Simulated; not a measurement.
ZrGeTe: computed properties

Level of theory: DFT PBE, scalar-relativistic, plane waves, PAW.

Cutoff 420 eV; k points 10×10×4 on the computed 6-atom cell (Γ-centred); Gaussian smearing, width 0.10 eV; no spin polarisation.

The structure is relaxed at this level of theory with its symmetry kept. Whether it is the stable form of this composition wasn't checked.

```
Zr Ge Te
1.0
     3.80394    0.00000    0.00000
     0.00000    3.80394    0.00000
     0.00000    0.00000    9.47510
Zr Ge Te
2 2 2
Direct
  0.00000 0.50000 0.22855
  0.50000 0.00000 0.77145
  0.00000 0.00000 0.00000
  0.50000 0.50000 0.00000
  0.00000 0.50000 0.63981
  0.50000 0.00000 0.36019
```

(1) Formation energy from the elements' standard states (uncorrected)?

(2) Density of states at the Fermi level?

(3) Löwdin character within 0.5 eV of the Fermi level?

(4) Bader charges (e)?

Spin-orbit coupling is left out, which matters for the bands of heavy elements.

Results:

(1) -0.797 eV/atom.

(2) 0.43 states/eV per cell.

(3) Zr 4d 58 %, Ge 4p 18 %, Te 5p 15 %.

(4) Zr (2 in the cell) 1.47, Ge (2 in the cell) -0.58, Te (2 in the cell) -0.88.

Cost: 8 runs of about 32 core-minutes in all, on Arm Neoverse V1 (shared hosts).